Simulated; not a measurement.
# Si (P6/mmm): settings compared, part 2 of 3

The steps go on from the part before.

## 3. Relaxation of cell and atoms, revPBE+D4

input.yaml

```yaml
crystal:
  lattice:
    - [2.6205428149, 0.0, 0.0]
    - [-1.3102714075, 2.2694566494, 0.0]
    - [0.0, 0.0, 2.46635439]
  atoms:
    - { symbol: Si, position: [0.0, 0.0, 0.0] }
hamiltonian:
  xc: revpbe
  pseudopotentials: { kind: paw }
  dispersion: d4
kpoints:
  mp_grid: { grid: [12, 12, 11] }
scf:
  occupations: { method: fermi_dirac, width: 0.05 }
output:
  forces: true
  stress: true
  eigenvalues: true
  write_density: true
  write_potential: true
  elf: true
  volumetric_format: npy
relax:
  f_tol: 0.01
  max_steps: 40
  cell: { stress_tol: 0.05 }
```

Potentials or basis: built-in PAW.

Command:

```console
$ dft run input.yaml --threads 2 --pin off --max-ram 5632MiB --backend cpu --events-out ev --progress --plain --runs-dir out
```

Standard output:

```text
Warning: RAYON_NUM_THREADS=2 ignored (pool sized by the plan → 2); use --threads N
Engine: dft, aarch64-unknown-linux-gnu
Pseudopotentials: kind: paw
Pseudopotential: Si, paw, valence charge 4, recommended cutoff 420 eV (normal), Si.paw
Functional definition: revPBE
  parameter kappa = 1.245
  parameter beta = 0.06672455060314922
  exchange = pbe_x(kappa = kappa, mu = beta*pi^2/3)
  correlation = pbe_c(beta = beta)
Crystal: 1 atoms, lattice volume = 14.668 Å³
Basis set: ecut = 420 eV, 279 PW (Γ), exchange–correlation on 36×36×36 points (8 copies of the dense FFT grid, shifted against one another)
Bands: 6, of which v1, the nominal top of the filled ones, is band 2 counted from 1 (1 counted from 0)
Symmetry: 24 space group operations
Space group: P6/mmm (ITA 191), of the structure as read, at distance tolerance 2.4e-5 Å
k-points: 114 of 1584
Non-local potential: Si, projectors of the file, l = 0: 2, l = 1: 2, l = 2: 2
PAW form: soft (Blöchl's): semilocal exchange-correlation on the pseudo side does not see the compensation charge
PAW frozen core: Si, regenerated for the run's functional, and the local potential with it (the file was generated under x = pbe(κ = 0.804, μ = 0.2195149727645171), c = pbe(β = 0.06672455060314922))
PAW one-centre angular grid: Si, 110 points (default); XC on 64 Gauss nodes
Initial density: superposition of atomic densities (neutral atoms: chi_scale 0, normalization atom), corrected by the library's trained network
Initial wavefunctions: pseudopotential atomic-orbital guess
Functional: x = revpbe(κ = 1.245, μ = 0.2195149727645171), c = pbe(β = 0.06672455060314922)
SCF iter   1: F=—  HF=-638.502606 eV  |F-HF|=—  |Δ(HF+E_count)|=         —  Δρ=2.31e-3  dr2=5.51e-4  ethr=1.77e-3  ⟨swp⟩=5.3  Hψ=6430  notcnv=0
preconditioner: auto → none  [metal: Δε(μ)=0.046 eV  Ē_g=13.926 eV  σ=0.050 eV  W_gap=0.22  n_scr=0 (ndim 8)  ℏωp=19.4 eV  f_vac=0.000  D(μ)=0.39/eV (n_scr^D=0)]
SCF iter   2: F=—  HF=-638.502563 eV  |F-HF|=—  |Δ(HF+E_count)|=   4.26e-5  Δρ=1.02e-3  dr2=9.07e-5  ethr=1.38e-5  ⟨swp⟩=1.4  Hψ=1654  notcnv=0
SCF iter   3: F=—  HF=-638.502553 eV  |F-HF|=—  |Δ(HF+E_count)|=   1.04e-5  Δρ=1.25e-4  dr2=1.22e-6  ethr=2.27e-6  ⟨swp⟩=1.9  Hψ=862  notcnv=0
iter 4 did not close the SCF: its close was put off for the readings that it lacked (scf_convergence_deferred on its scf_iter line)
SCF iter   4: F=-638.502553 eV  HF=-638.502553 eV  |F-HF|=3.42e-8  |Δ(HF+E_count)|=   7.22e-7  Δρ=2.84e-5  dr2=7.39e-8  ethr=3.04e-8  ⟨swp⟩=1.2  Hψ=699  notcnv=0
iter 5 did not close the SCF: its close was put off for the readings that it lacked (scf_convergence_deferred on its scf_iter line)
SCF iter   5: F=-638.502553 eV  HF=-638.502553 eV  |F-HF|=6.09e-11  |Δ(HF+E_count)|=   3.96e-8  Δρ=1.04e-6  dr2=5.31e-11  ethr=1.85e-9  ⟨swp⟩=2.0  Hψ=891  notcnv=0
SCF iter   6: F=-638.502553 eV  HF=-638.502553 eV  |F-HF|=1.14e-13  |Δ(HF+E_count)|=  1.37e-10  Δρ=5.36e-8  dr2=2.74e-13  ethr=1.33e-12  ⟨swp⟩=3.4  Hψ=2554  notcnv=0
[... 35 lines left out ...]
SCF iter   4: F=-638.510695 eV  HF=-638.510695 eV  |F-HF|=1.48e-12  |Δ(HF+E_count)|=   1.52e-9  Δρ=1.65e-7  dr2=3.38e-12  ethr=1.00e-12  ⟨swp⟩=3.2  Hψ=2422  notcnv=0
SCF 5 converged in 4 iterations: F = -638.510695 eV  dr2 = 3.38e-12
relax step   5: F+E_penalty+E_count = -638.51069536 eV  Δ(F+E_penalty+E_count) = +5.843e-5 eV  max|allowed force component| = 0.000e0 eV/Å  Δτ_max = 0.0000 Å  P = -0.008 GPa  Ω = 14.175 Å³  stress off target by 9.83e-3 GPa  SCF on the basis re-selected at this cell (its energy is not comparable with the rows above)  (4 SCF iters)
basis re-selected at this cell: Δ(F+E_penalty+E_count) = +5.843e-5 eV, ΔP = -0.010 GPa vs the last step (what re-selecting the basis moved, of the pressure what is left beyond the Pulay correction that the steps carried, after the strain that the cell walked since its last selection, with what the two solves' SCF thresholds leave and, on support functions, any second-order correction that the steps lacked; it is no measure of the basis error at this ecutwfc). This SCF's stress stands 9.83e-3 GPa from its target on what of the cell is left free (relax.cell.stress_tol is 5.00e-2 GPa) and its largest allowed force component is 0.00e0 eV/Å (relax.f_tol is 1.00e-2 eV/Å): within both
SCF converged after 4 iterations
Free energy (F): -638.510695 eV
Harris-Foulkes:  -638.510695 eV  (|F-HF|=1.48e-12)
Internal energy: -638.508387 eV  (E = F + TS)
E sigma→0 (E₀):  -638.509541 eV
Entropy (-TS):   -0.002309 eV (-2.309 meV/atom)
Fermi energy:    10.737870 eV
--- Per-component energies (eV) ---
  E_band       = 20.201391
  E_kinetic    = 42.268433
  E_local      = 1.066006  (includes V_loc(G=0)·N_el)
  E_nonlocal   = 25.163922
  E_hartree    = 0.960941
  E_xc         = -56.367025
  E_vxc        = -48.211208  (∫ρ·V_xc dr)
  E_paw        = -514.621501  (= ΣΔE_a)
  E_vpaw       = -2.007651  (= ΣTr[D̂ρ^β])
  E_aug_tail   = 0.000007  (compensation charges beyond the density's cutoff)
  E_ewald      = -136.135184
  E_disp       = -0.825020  (pairwise vdW)
  E_core_change = -0.018965  (= ΣΔE_core)
  E_smearing   = -0.002309  (= −TS)
  E_closure    = 0.000000  (closes the sum)
  Σ components = -638.510695   (vs F -638.510695, Δ=0.00e0)
--- Forces (eV/Å), atoms counted from 1 ---
  atom   1  Si     0.00000000     0.00000000     0.00000000
  max |Σ_I F_I| component: 1.28e-33 eV/Å
--- Stress (GPa, compression-positive) ---
       -0.009833       0.000000      -0.000000
       -0.000000      -0.009833       0.000000
       -0.000000       0.000000      -0.005553
  P = ⅓ Tr σ = -0.0084 GPa (-0.084 kbar)
--- Band table (eV; the first three rows and the last of 114) ---
  k-point 0: bands = ["-3.6825", "18.1505", "18.6302", "21.8618", "21.8618", "23.3269"]
  k-point 1: bands = ["-3.4880", "14.9615", "21.7838", "22.0132", "22.0132", "23.4811"]
  k-point 2: bands = ["-2.9074", "11.6906", "22.4657", "22.4657", "23.9259", "23.9259"]
  k-point 113: bands = ["9.5375", "9.6517", "9.6517", "12.6157", "14.7705", "14.7705"]
--- Relaxed structure (4 steps of the walk, 4 accepted, 1 SCFs on fresh bases) ---
  F+E_penalty+E_count = -638.51069536 eV   max|allowed force component| = 0.000e0 eV/Å   (the final SCF, on the basis selected at the relaxed cell)
  cell:  # Å, volume = 14.1749 Å³
    - [2.5793295814610206, 2.841352397671188e-11, 8.829532451527012e-19]
    - [-1.289664790755117, 2.2337649422637207, -4.414766225847759e-19]
    - [8.310017298588332e-19, -2.587290291341208e-33, 2.4602327156591914]
  atoms:
    - { symbol: Si, position: [0.0, 0.0, 0.0] }
```

v_z.tsv:

```text
# z_ang	v_es[eV]	v_tot[eV]
# format = dft-planar-average/11
# xc	revpbe
# density_cutoff_ev	1680
# datasets	Si=:simpson_from_first_knot:soft:shift=540500
# lattice	2.579329581	0.000000000	0.000000000
# lattice	-1.289664791	2.233764942	-0.000000000
# lattice	0.000000000	-0.000000000	2.460232716
# sites	1
# site	14	0.000000000	0.000000000	0.000000000
0.000000	-8.959717e0	-2.225053e1
0.136680	-8.217807e0	-2.135790e1
0.273359	-6.099149e0	-1.879045e1
0.410039	-2.897158e0	-1.486629e1
0.546718	9.304240e-1	-1.024593e1
0.683398	4.746356e0	-5.925459e0
[... 10 lines left out ...]
2.186874	-6.099149e0	-1.879045e1
2.323553	-8.217807e0	-2.135790e1
```

Run time: 3.5 s. Hardware: 2 threads of Arm Neoverse V1, shared host; peak memory 0.27 GiB.

What came out:

| Item | Value |
| --- | --- |
| Free energy | -638.5107 eV |
| Relaxed volume | 14.17 Å³/atom |
| Relaxed cell | a = 2.579 Å, b = 2.579 Å, c = 2.460 Å, α = 90.00°, β = 90.00°, γ = 120.00° |
| Space group after relaxing (to 0.05 Å) | P6/mmm (No. 191) |
| Energy gained by relaxing | 8.1 meV/atom |
| Ionic steps | 5 |
| Pressure after relaxing | 0.0 GPa |
| Band gap on the k mesh | none (metal or under the smearing width) |

Step by step:
| step | energy change (eV) | largest force (eV/Å) | volume (Å³) |
| --- | --- | --- | --- |
| 1 | 0.0000 | 0.0000 | 14.67 |
| 2 | -0.0078 | 0.0000 | 14.28 |
| 3 | -0.0082 | 0.0000 | 14.17 |
| 4 | -0.0082 | 0.0000 | 14.17 |
| 5 | -0.0081 | 0.0000 | 14.17 |

Final structure:
```
CELL_PARAMETERS angstrom
2.57933 0.00000 0.00000
-1.28966 2.23376 0.00000
0.00000 0.00000 2.46023
ATOMIC_POSITIONS crystal
Si 0.00000 0.00000 0.00000
```

Levels at points of the mesh, in eV from the Fermi level:
| k point | band 1 | band 2 | band 3 | band 4 | band 5 |
| --- | --- | --- | --- | --- | --- |
| (0.00, 0.00, 0.00) | -14.42 | 7.41 | 7.89 | 11.12 | 11.12 |
| (0.00, -0.50, 0.00) | -7.57 | -7.00 | 5.56 | 6.68 | 13.14 |

Caveat: the plane-wave basis is chosen anew once the cell has moved, so the energies of steps on either side of that aren't comparable; pairwise dispersion overbinds metals, which lowers pressure and volume; the PAW data sets come from PBE, with cores solved anew for the run's functional, which leaves a small shift of forces and pressure.

## 4. Relaxation of cell and atoms, BLYP+D3(BJ)

input.yaml: that of step 3 with these lines changed.

```diff
@@ -8,5 +8,5 @@
 hamiltonian:
-  xc: revpbe
+  xc: blyp
   pseudopotentials: { kind: paw }
-  dispersion: d4
+  dispersion: d3bj
 kpoints:
```

Potentials or basis: built-in PAW.

Command:

```console
$ dft run input.yaml --threads 2 --pin off --max-ram 5632MiB --backend cpu --events-out ev --progress --plain --runs-dir out
```

Standard output:

```text
Warning: RAYON_NUM_THREADS=2 ignored (pool sized by the plan → 2); use --threads N
[... 3 set-up lines as earlier in the session ...]
Functional definition: BLYP
  parameter beta = 0.0042
  parameter a = 0.04918
  parameter b = 0.132
  parameter c = 0.2533
  parameter d = 0.349
  exchange = b88_x(beta = beta)
  correlation = lyp_c(a = a, b = b, c = c, d = d)
Crystal: 1 atoms, lattice volume = 14.668 Å³
Basis set: ecut = 420 eV, 279 PW (Γ), exchange–correlation on 36×36×36 points (8 copies of the dense FFT grid, shifted against one another)
Bands: 6, of which v1, the nominal top of the filled ones, is band 2 counted from 1 (1 counted from 0)
[... 2 set-up lines as earlier in the session ...]
k-points: 114 of 1584
[... 6 set-up lines as earlier in the session ...]
Functional: x = b88, c = lyp
SCF iter   1: F=—  HF=-639.737612 eV  |F-HF|=—  |Δ(HF+E_count)|=         —  Δρ=9.70e-3  dr2=1.58e-2  ethr=1.77e-3  ⟨swp⟩=5.6  Hψ=6531  notcnv=0
preconditioner: auto → none  [insulator: Δε(μ)=0.130 eV  Ē_g=13.882 eV  σ=0.050 eV  W_gap=0.55  n_scr=0 (ndim 8)  ℏωp=19.4 eV  f_vac=0.000  D(μ)=0.38/eV (n_scr^D=0)  ε∞_Penn≈3.0]
SCF iter   2: F=—  HF=-639.733212 eV  |F-HF|=—  |Δ(HF+E_count)|=   4.40e-3  Δρ=3.95e-3  dr2=2.62e-3  ethr=3.96e-4  ⟨swp⟩=2.0  Hψ=1919  notcnv=0  defer=12
SCF iter   3: F=—  HF=-639.732446 eV  |F-HF|=—  |Δ(HF+E_count)|=   7.66e-4  Δρ=2.33e-4  dr2=6.58e-6  ethr=6.54e-5  ⟨swp⟩=2.8  Hψ=1031  notcnv=0  defer=13
SCF iter   4: F=—  HF=-639.732450 eV  |F-HF|=—  |Δ(HF+E_count)|=   3.82e-6  Δρ=3.27e-5  dr2=1.17e-7  ethr=1.65e-7  ⟨swp⟩=2.0  Hψ=899  notcnv=0  defer=13
iter 5 did not close the SCF: its close was put off for the readings that it lacked (scf_convergence_deferred on its scf_iter line)
SCF iter   5: F=-639.732450 eV  HF=-639.732450 eV  |F-HF|=2.79e-10  |Δ(HF+E_count)|=   1.83e-8  Δρ=3.38e-6  dr2=1.15e-9  ethr=2.92e-9  ⟨swp⟩=2.3  Hψ=893  notcnv=0  defer=13
SCF iter   6: F=-639.732450 eV  HF=-639.732450 eV  |F-HF|=1.36e-11  |Δ(HF+E_count)|=  4.41e-10  Δρ=2.61e-7  dr2=3.26e-12  ethr=2.87e-11  ⟨swp⟩=4.4  Hψ=2776  notcnv=0
[... 27 lines left out ...]
SCF iter   4: F=-639.733312 eV  HF=-639.733312 eV  |F-HF|=1.36e-12  |Δ(HF+E_count)|=  6.43e-11  Δρ=8.86e-8  dr2=2.99e-13  ethr=1.00e-12  ⟨swp⟩=5.0  Hψ=1935  notcnv=0
SCF 4 converged in 4 iterations: F = -639.733312 eV  dr2 = 2.99e-13
relax step   4: F+E_penalty+E_count = -639.73331239 eV  Δ(F+E_penalty+E_count) = +7.129e-6 eV  max|allowed force component| = 0.000e0 eV/Å  Δτ_max = 0.0000 Å  P = +0.003 GPa  Ω = 14.653 Å³  stress off target by 2.11e-2 GPa  SCF on the basis re-selected at this cell (its energy is not comparable with the rows above)  (4 SCF iters)
basis re-selected at this cell: Δ(F+E_penalty+E_count) = +7.129e-6 eV, ΔP = -0.001 GPa vs the last step (what re-selecting the basis moved, of the pressure what is left beyond the Pulay correction that the steps carried, after the strain that the cell walked since its last selection, with what the two solves' SCF thresholds leave and, on support functions, any second-order correction that the steps lacked; it is no measure of the basis error at this ecutwfc). This SCF's stress stands 2.11e-2 GPa from its target on what of the cell is left free (relax.cell.stress_tol is 5.00e-2 GPa) and its largest allowed force component is 0.00e0 eV/Å (relax.f_tol is 1.00e-2 eV/Å): within both
SCF converged after 4 iterations
Free energy (F): -639.733312 eV
Harris-Foulkes:  -639.733312 eV  (|F-HF|=1.36e-12)
Internal energy: -639.730790 eV  (E = F + TS)
E sigma→0 (E₀):  -639.732051 eV
Entropy (-TS):   -0.002523 eV (-2.523 meV/atom)
Fermi energy:    10.646664 eV
--- Per-component energies (eV) ---
  E_band       = 20.492918
  E_kinetic    = 42.147541
  E_local      = -2.180876  (includes V_loc(G=0)·N_el)
  E_nonlocal   = 26.857605
  E_hartree    = 1.228988
  E_xc         = -54.817816
  E_vxc        = -46.200104  (∫ρ·V_xc dr)
  E_paw        = -517.384336  (= ΣΔE_a)
  E_vpaw       = -2.589228  (= ΣTr[D̂ρ^β])
  E_aug_tail   = 0.000006  (compensation charges beyond the density's cutoff)
  E_ewald      = -134.649060
  E_disp       = -0.947289  (pairwise vdW)
  E_core_change = 0.014448  (= ΣΔE_core)
  E_smearing   = -0.002523  (= −TS)
  E_closure    = 0.000000  (closes the sum)
  Σ components = -639.733312   (vs F -639.733312, Δ=0.00e0)
--- Forces (eV/Å), atoms counted from 1 ---
  atom   1  Si    -0.00000000    -0.00000000     0.00000000
  max |Σ_I F_I| component: 5.14e-34 eV/Å
--- Stress (GPa, compression-positive) ---
        0.015312      -0.000000       0.000000
        0.000000       0.015312      -0.000000
        0.000000      -0.000000      -0.021141
  P = ⅓ Tr σ = 0.0032 GPa (0.032 kbar)
--- Band table (eV; the first three rows and the last of 114) ---
  k-point 0: bands = ["-3.3755", "18.0496", "18.4160", "21.0839", "21.0839", "23.0916"]
  k-point 1: bands = ["-3.1859", "14.9110", "21.2307", "21.2307", "21.5008", "23.2379"]
  k-point 2: bands = ["-2.6203", "11.7279", "21.6692", "21.6692", "23.6606", "23.6606"]
  k-point 113: bands = ["9.2886", "9.6700", "9.6700", "11.9525", "15.1455", "15.1455"]
--- Relaxed structure (3 steps of the walk, 3 accepted, 1 SCFs on fresh bases) ---
  F+E_penalty+E_count = -639.73331239 eV   max|allowed force component| = 0.000e0 eV/Å   (the final SCF, on the basis selected at the relaxed cell)
  cell:  # Å, volume = 14.6527 Å³
    - [2.6118533792999217, 2.8771802297164533e-11, -1.116271742398984e-19]
    - [-1.305926689674878, 2.2619313774195793, 5.581358712100554e-20]
    - [-1.050592150851275e-19, -8.279328932291866e-33, 2.480210289213694]
  atoms:
    - { symbol: Si, position: [0.0, 0.0, 0.0] }
```

v_z.tsv:

```text
# z_ang	v_es[eV]	v_tot[eV]
# format = dft-planar-average/11
# xc	blyp
# density_cutoff_ev	1680
# datasets	Si=:simpson_from_first_knot:soft:shift=-793908
# lattice	2.611853379	0.000000000	-0.000000000
# lattice	-1.305926690	2.261931377	0.000000000
# lattice	-0.000000000	-0.000000000	2.480210289
# sites	1
# site	14	0.000000000	0.000000000	0.000000000
0.000000	-8.869378e0	-2.186509e1
0.137789	-8.159949e0	-2.097737e1
0.275579	-6.112292e0	-1.835581e1
0.413368	-2.969009e0	-1.436163e1
0.551158	8.299407e-1	-9.683759e0
0.688947	4.606737e0	-5.222455e0
[... 10 lines left out ...]
2.204631	-6.112292e0	-1.835581e1
2.342421	-8.159949e0	-2.097737e1
```

It took 2.4 s on 2 threads of Arm Neoverse V1, shared host; peak memory 0.27 GiB.

What came out:

- Free energy: -639.7333 eV
- Relaxed volume: 14.65 Å³/atom
- Relaxed cell: a = 2.612 Å, b = 2.612 Å, c = 2.480 Å, α = 90.00°, β = 90.00°, γ = 120.00°
- Space group after relaxing (to 0.05 Å): P6/mmm (No. 191)
- Energy gained by relaxing: 0.9 meV/atom
- Ionic steps: 4
- Pressure after relaxing: 0.0 GPa
- Band gap on the k mesh: none (metal or under the smearing width)

The path:
| step | energy change (eV) | largest force (eV/Å) | volume (Å³) |
| --- | --- | --- | --- |
| 1 | 0.0000 | 0.0000 | 14.67 |
| 2 | -0.0008 | 0.0000 | 14.66 |
| 3 | -0.0009 | 0.0000 | 14.65 |
| 4 | -0.0009 | 0.0000 | 14.65 |

Final structure:
```
Si
1.0
     2.61185    0.00000    0.00000
    -1.30593    2.26193    0.00000
     0.00000    0.00000    2.48021
Si
1
Direct
  0.00000 0.00000 0.00000
```

Levels at points of the mesh, in eV from the Fermi level:
| k point | band 1 | band 2 | band 3 | band 4 | band 5 | band 6 |
| --- | --- | --- | --- | --- | --- | --- |
| (0.00, 0.00, 0.00) | -14.02 | 7.40 | 7.77 | 10.44 | 10.44 | 12.44 |
| (0.00, -0.50, 0.00) | -7.56 | -6.61 | 5.28 | 6.68 | 12.56 | 15.04 |

Caveat: the plane-wave basis is chosen anew once the cell has moved, so the energies of steps on either side of that aren't comparable; pairwise dispersion overbinds metals, which lowers pressure and volume; the PAW data sets come from PBE, with cores solved anew for the run's functional, which leaves a small shift of forces and pressure.

(Part 2 of 3 ends here.)
